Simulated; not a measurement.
Runs of the program on YC2. The structure is tetragonal, space group I4/mmm (No. 139). The conventional cell has a = 3.677 Å, b = 3.677 Å, c = 6.188 Å, α = 90.00°, β = 90.00°, γ = 90.00°. Around Y (site symmetry 4/mmm) lie 10 C at 2.44 to 2.68 Å. C (site symmetry 4mm) has 1 C at 1.30 Å as nearest neighbours.

| level | gap on the mesh (eV) | pressure (GPa) | relaxed volume (Å³/atom) |
| --- | --- | --- | --- |
| PBEsol+D3(BJ)-ATM | none | 0.0 | 13.18 |
| PBEsol | none | 0.0 | (a) |
| PBEsol+D3(BJ) | none | 0.0 | 13.14 |
| PBEsol+D4 | none | 0.0 | 13.27 |

Alike in all rows: task relaxation of cell and atoms; potentials or basis built-in PAW; no spin polarisation; cell relaxed; k mesh 10 × 10 × 10; cutoff (eV) 420; smearing fermi-dirac 0.05 eV.

Task: Fill in the values left out.

Result: (a) 13.46.

Caveats: the plane-wave basis is chosen anew once the cell has moved, so the energies of steps on either side of that aren't comparable; the PAW data sets come from PBE, with cores solved anew for the run's functional, which leaves a small shift of forces and pressure; pairwise dispersion overbinds metals, which lowers pressure and volume (some runs).

A k mesh can miss the band edges, and the runs leave out spin-orbit coupling on Y.

A gap of «none» marks a metal or a gap under the smearing width.

Time and hardware: 4 timed runs behind this (inputs of 3 atoms) took 7.3 to 7.9 s of wall time each, on 2 threads of Intel Xeon 6975P-C (Granite Rapids). Of these: PBEsol+D3(BJ) cell relaxation, 7.3 s; PBEsol cell relaxation, 7.4 s; PBEsol+D4 cell relaxation, 7.9 s. Each time covers all that its run computed. The hosts were shared with other jobs. The program was a development build.
